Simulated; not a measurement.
# InGaP2: an axial (c/a) deformation path

The task here is to estimate one member of a computed series from the others.

Program: an electronic-structure code. Level of theory: DFT PBE, scalar-relativistic, plane waves, PAW. These are calculated values, not measurements.

## The starting structure

It takes space group R3m (No. 160, trigonal). The conventional cell has a = 4.055 Å, b = 4.055 Å, c = 19.903 Å, α = 90.00°, β = 90.00°, γ = 120.00°. Around In (site symmetry 3m) lie 4 P at 2.52 to 2.58 Å. Around Ga (site symmetry 3m) lie 4 P at 2.38 to 2.45 Å. P (site symmetry 3m) is surrounded by 1 Ga at 2.38 Å and 3 In at 2.52 Å. Around P (site symmetry 3m) lie 3 Ga at 2.45 Å and 1 In at 2.58 Å.

Structure file:

```
CELL_PARAMETERS angstrom
2.02737 1.17050 6.63434
-2.02737 1.17050 6.63434
0.00000 -2.34101 6.63434
ATOMIC_POSITIONS crystal
In 0.50025 0.50025 0.50025
Ga 0.00022 0.00022 0.00022
P 0.11958 0.11958 0.11958
P 0.62996 0.62996 0.62996
```

The structure comes from the Materials Project (structure only).

Set-up of the first run:

input.yaml reads:

```yaml
crystal:
  lattice:
    - [2.0273717651, 1.1705036343, 6.6343427726]
    - [-2.0273717651, 1.1705036343, 6.6343427726]
    - [0.0, -2.3410072687, 6.6343427726]
  atoms:
    - { symbol: In, position: [0.500247, 0.500247, 0.500247] }
    - { symbol: Ga, position: [0.000219, 0.000219, 0.000219] }
    - { symbol: P, position: [0.119575, 0.119575, 0.119575] }
    - { symbol: P, position: [0.629958, 0.629958, 0.629958] }
basis:
  ecutwfc: 420
kpoints:
  mp_grid: { grid: [6, 6, 6] }
hamiltonian:
  xc: pbe
scf:
  occupations: { method: gaussian, width: 0.1 }
output:
  forces: true
  stress: true
  eigenvalues: true
```

Launch:

```sh
dft run input.yaml --threads 1 --pin off --max-ram 2560MiB --backend cpu --events-out ev --progress --plain --runs-dir out
```

Steps of the session up to this table: A first look at the start; Zero of the scan; ρ = 0.850; Point ρ = 1.200; Point ρ = 0.920; Point ρ = 1.100; ρ = 0.960; Point ρ = 1.050; At ρ = 0.800; At ρ = 1.300.

One table of the session follows, with a row left open; its other results are not shown here.

It belongs to the step «The scan collected». The scan, with free energies counted from the undisturbed cell:

```
    ρ  ΔE (meV/atom)  pressure (GPa)  gap on the mesh (eV)
0.800          423.8             6.9                  0.29
0.850          212.5             3.6                  0.44
0.920           52.1             1.0                  0.54
0.960           12.1             0.3                  0.56
1.000            0.0             0.1                  0.55
1.050           15.3             0.3                  0.48
1.100              ?               ?                     ?
1.200          190.8             3.1                  0.00
1.300          362.0             5.8                  0.00
```

**Question.** Estimate the row for ρ = 1.100.

Worked estimate for «ΔE (meV/atom)». A straight line through the neighbours (1.050, 15.3) and (1.200, 190.8) gives 15.3 + (190.8 − 15.3) × (1.100 − 1.050) / (1.200 − 1.050) = 73.8; a parabola fitted to 4 rows on both sides gives 63.4.

As computed: ΔE (meV/atom): 56.4; pressure (GPa): 0.9; gap on the mesh (eV): 0.29. In «ΔE (meV/atom)» the line misses by +17.4 and the parabola by +7.0.

Where the gap reads zero, the mesh chosen for the insulator is on the coarse side.

Cost: 10 of the runs behind this (PBE single point; inputs of 4 atoms) needed 11 to 38 s of wall time each (median 35 s), on one thread of Intel Xeon at 2.7 GHz. The hosts were shared, and the program was a development build.
